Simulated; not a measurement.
## One relaxed cell of TeO₂ at several levels

A database entry relaxed whole under r2SCAN at zero pressure (P4_12_12, No. 92):

```
CELL_PARAMETERS angstrom
4.84531 0.00000 0.00000
0.00000 4.84531 0.00000
0.00000 0.00000 7.70848
ATOMIC_POSITIONS crystal
Te 0.03030 0.03030 0.00000
Te 0.46970 0.53030 0.25000
Te 0.96970 0.96970 0.50000
Te 0.53030 0.46970 0.75000
O 0.13893 0.26243 0.18345
O 0.23757 0.63893 0.43345
O 0.86107 0.73757 0.68345
O 0.76243 0.36107 0.93345
O 0.63893 0.23757 0.56655
O 0.73757 0.86107 0.31655
O 0.36107 0.76243 0.06655
O 0.26243 0.13893 0.81655
```

Its volume is 15.08 Å³ an atom, +3.2 % against the entry's 14.62, which is old or was flagged in a check.

Single points on this cell with plane-wave PAW DFT (r2SCAN 500 eV, hybrids 420 eV; fermi-dirac occupations of width 0.020 eV; no moments): r2SCAN on a 6×6×4 Γ-centred mesh; r2SCAN with spin-orbit coupling on a 4×4×4 Γ-centred mesh; HSE06 on a 4×4×4 Γ-centred mesh; PBE0 on a 4×4×4 Γ-centred mesh.

Problem. How do gap, pressure and charges move from level to level?

Solution. The runs give:

| level | gap (eV), or kind | pressure (GPa) | Bader charge of Te (e) | Bader charge of O (e) |
| --- | --- | --- | --- | --- |
| r2SCAN | 3.45 | 0.0 | +2.47 | -1.24 |
| r2SCAN with spin-orbit coupling | 3.36 | 0.1 | +2.47 | -1.23 |
| HSE06 | its mesh misses the band edges | -1.4 | +2.51 | -1.25 |
| PBE0 | its mesh misses the band edges | -1.5 | +2.51 | -1.26 |

Under r2SCAN the gap is 3.45 eV, over mesh and band path. Spin-orbit coupling moves the r2SCAN gap by -0.09 eV. The charge on Te goes from +2.47 to +2.51 e under HSE06.

Caveats: the relaxation kept the start's symmetry; hybrid pressures are good to a few tenths of a GPa; pressure is positive in compression.

Cost: 5 timed runs behind this (inputs of 12 atoms) took 70 s to 4.9 min of wall time each (median 2 min), on 4 threads of Arm Neoverse V2. Launch command: `dft run input.yaml --threads 4 --pin off --max-ram 10240MiB --backend cpu --events-out ev --progress --plain --runs-dir out`. The hosts were shared with other jobs. The program was a development build.
